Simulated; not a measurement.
How far is PAW off for MgSe?

```xyz
4
Lattice="4.2215 0.0000 0.0000 -2.1107 3.6559 0.0000 0.0000 0.0000 7.0212" Properties=species:S:1:pos:R:3 pbc="T T T"
Mg    2.1107    1.2186    3.4988
Mg    0.0000    2.4373    7.0094
Se    2.1107    1.2186    6.1554
Se    0.0000    2.4373    2.6448
```

Atom numbers follow the list: Mg1, Mg2, Se3, Se4.

The conventional cell has a = 4.221 Å, b = 4.221 Å, c = 7.021 Å, α = 90.00°, β = 90.00°, γ = 120.00°. Around Mg (atom 1) lie 4 Se at 2.58 to 2.66 Å. Around Se (atom 3) lie 4 Mg at 2.58 to 2.66 Å.

Structure from Materials Project entry mp-1018040 (possibly hypothetical), not relaxed further. The listed cell was then made from it by scaling, straining or moving an atom.

All numbers are computed: DFT, PBE, PAW with the program's default frozen-core files, scalar-relativistic; DFT, PBE, all-electron PAW with datasets made for the crystal, scalar-relativistic; DFT, PBE, all-electron LAPW, scalar-relativistic.

For PAW: a Γ-centred 7×7×4 k mesh, Fermi–Dirac smearing of 0.01 eV, cutoff 420 eV, no spin polarisation. The crystal-made all-electron datasets (AE datasets) take a cutoff of 160 eV at this cell. LAPW targets a basis error of 0.5 meV/atom. The runs share mesh, smearing and spin set-up. Plane-wave (PAW) pressures include the program's estimate of the Pulay term.

Stress and pressure are positive in compression.

```
                             quantity     PAW  AE datasets    LAPW
                       pressure (GPa)   -0.18        -0.18   -0.18
                      stress xx (GPa)    0.54         0.54    0.55
                      stress zz (GPa)   -1.64        -1.63   -1.63
               force on Mg1, z (eV/Å)   0.152        0.152   0.152
               force on Se3, z (eV/Å)  -0.152       -0.152  -0.152
                        band gap (eV)   2.557        2.552   2.552
field gradient Vzz at Mg1 (10²¹ V/m²)    0.36         0.38       –
field gradient Vzz at Se3 (10²¹ V/m²)    1.15         1.16       –
```

PAW's pressure differs from the LAPW value by about 0.01 GPa or less.

Time and hardware: 3 timed runs behind this (inputs of 4 atoms) took 10 to 67 s of wall time each, on one thread of Arm Neoverse V1. Launch command: `dft run input.yaml --threads 1 --pin off --max-ram 6144MiB --backend cpu --events-out ev --progress --plain --runs-dir out`. The hosts were shared, and the program was a development build.
